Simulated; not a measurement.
SrVO3: checking an input

System: SrVO3, an experimental structure (space group Pm-3m); the cell holds 5 atoms. Source: COD entry 1512119, which need not be the ambient phase.

Level of theory: DFT, PBE+U, PAW, plane waves, scalar-relativistic.

```yaml
crystal:
  lattice:
    - [3.84, 0.0, 0.0]
    - [0.0, 3.84, 0.0]
    - [0.0, 0.0, 3.84]
  atoms:
    - { symbol: Sr, position: [0.5, 0.5, 0.5] }
    - { symbol: V, position: [0.0, 0.0, 0.0], spin: 2.0 }
    - { symbol: O, position: [0.5, 0.0, 0.0] }
    - { symbol: O, position: [0.0, 0.5, 0.0] }
    - { symbol: O, position: [0.0, 0.0, 0.5] }
magnetization:
  spin_polarized: true
hamiltonian:
  xc: pbe
  pseudopotentials: { kind: paw }
  hubbard: { sites: [{ species: V, l: d, u_eff: 3.25 }] }
basis:
  ecutwfc: 420
kpoints:
  mp_grid: { grid: [6, 6, 6] }
scf:
  occupations: { method: gaussian, width: 0.02 }
  lower_state_search: "off"
  maxiter: 80
output:
  forces: true
  stress: true
```

A semilocal functional without U tends to delocalise d and f electrons, and can give a metal where the real compound is an insulator. With one magnetic atom in the cell its copies can only be parallel; orders in a larger cell may lie lower. Only one magnetic start was run, with no search, so the state need not be the lowest.

Launched as:
```sh
dft run input.yaml --threads 2 --pin off --max-ram 5120MiB --backend cpu --events-out ev --progress --plain --runs-dir out
```

Machine: 2 threads of Intel(R) Xeon(R) Platinum 8375C CPU @ 2.90GHz (Ice Lake), with other jobs on the host.

**Question.** Does the program run this input?

**Answer.** No, it refuses it: YAML parse error: error: line 25 column 3: unknown field `maxiter`, expected one of max_iter, algorithm, n_extra_bands, self_checks, convergence, lower_state_search, omitted_lower_state_checks, lower_solution_reach, mixing, occupations, eigensolver, initial_density, exx [...]

**Question.** What has to change?

**Answer.** The fault: misspelt key scf.maxiter. The key is scf.max_iter. Without it the same cell converges in 14 iterations, spin-polarised, site moments V2 0.93 μB, total 1.00 μB per cell, no gap on the k-mesh.
